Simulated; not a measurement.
## MgSe: the effect of functional

Crystal: MgSe.

```xyz
4
Lattice="4.1931 0.0000 0.0000 -2.0966 3.6314 0.0000 0.0000 0.0000 6.7710" Properties=species:S:1:pos:R:3 pbc="T T T"
Se    0.0000    2.4209    2.5505
Se    2.0966    1.2105    5.9360
Mg    0.0000    2.4209    6.7595
Mg    2.0966    1.2105    3.3741
```

The cell comes from a database or a generator and needn't be the stable form of this composition.

The cell isn't the ideal one: volume scaled by 0.98.

Alike in all runs:

- Program: an electronic-structure code
- Task: single point
- Potentials or basis: all-electron LAPW, scalar-relativistic
- Basis error allowed: 0.002 eV/atom
- k mesh: 7 × 7 × 4
- Occupations: fermi-dirac, width 0.05 eV
- Spin: no spin polarisation

One run gave: gap on the mesh 3.46 eV; pressure 1.0 GPa. Which functional did it use?
A. PBEsol
B. r2SCAN
C. LDA

B.

| functional | cutoff | gap on the mesh (eV) | pressure (GPa) |
| --- | --- | --- | --- |
| LDA | 209 eV (chosen from the basis error) | 2.48 | -0.9 |
| PBEsol | 208 eV (chosen from the basis error) | 2.60 | 0.7 |
| r2SCAN | 208 eV (chosen from the basis error) | 3.46 | 1.0 |

Wall time of the runs with 4 atoms in the input: LDA single point, 13 s; PBEsol single point, 15 s; r2SCAN single point, 16 s. They ran on 2 threads of Arm Neoverse V2. This isn't a like-for-like benchmark. The hosts were shared with other jobs. The program was a development build.
